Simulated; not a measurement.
A surface is cut from this relaxed crystal of KAuS:

```cif
data_structure
_symmetry_space_group_name_H-M 'P 1'
_symmetry_Int_Tables_number 1
_cell_length_a 5.0396
_cell_length_b 5.0396
_cell_length_c 7.1651
_cell_angle_alpha 90.000
_cell_angle_beta 90.000
_cell_angle_gamma 101.208
_cell_volume 178.51
loop_
_atom_site_label
_atom_site_type_symbol
_atom_site_fract_x
_atom_site_fract_y
_atom_site_fract_z
_atom_site_occupancy
K1 K 0.62182 0.37818 0.25000 1
K2 K 0.37818 0.62182 0.75000 1
S1 S 0.19054 0.80946 0.25000 1
S2 S 0.80946 0.19054 0.75000 1
Au1 Au 0.00000 0.00000 0.00000 1
Au2 Au 0.00000 0.00000 0.50000 1
```

Miller indices refer to the conventional cell of Cmcm (No. 63), a = 6.397 Å, b = 7.789 Å, c = 7.165 Å, α = 90.00°, β = 90.00°, γ = 90.00°. The bulk's gap is 2.08 eV.

Computed with DFT PBE, scalar-relativistic, plane waves, PAW. Cutoff 420 eV, Gaussian smearing of 0.05 eV, no spin polarisation. A dipole correction acts along the normal.

The slab's middle planes relax by over 3 % too, so it holds no bulk-like region.

A relaxed slab with low-index faces, about a nanometre thick, has these properties:

- Surface energy (mean of both faces): 0.81 J/m²
- Gap of the slab on the mesh: 0.03 eV
- Dipole of the slab along +c, per cell: 0.02 e·Å

**Question.** Which low-index plane was cut, and which atoms end it?

**Answer.** The (001) plane, with Au in the top plane and KS in the bottom one as cut, before relaxation. The planes from bottom to top: KS, Au, KS, Au, KS, Au, KS, Au.

Spin-orbit coupling is left out, which matters for the bands of heavy elements. Gaps are read on the k points sampled, so a band crossing between them can be missed.

Wall-clock times, where recorded: PBE cell relaxation (6 atoms), 6.7 s on 4 threads; PBE single point (2 runs, 6 to 12 atoms), 36 to 65 s each on one thread; PBE relaxation (12 atoms), 8.3 min on one thread. The processor wasn't recorded. Launch command of the longest: `dft run input.yaml --threads 1 --pin off --max-ram 3072MiB --backend cpu --events-out ev --progress --plain --runs-dir out`. Each time covers all that its run computed. The program was a development build.
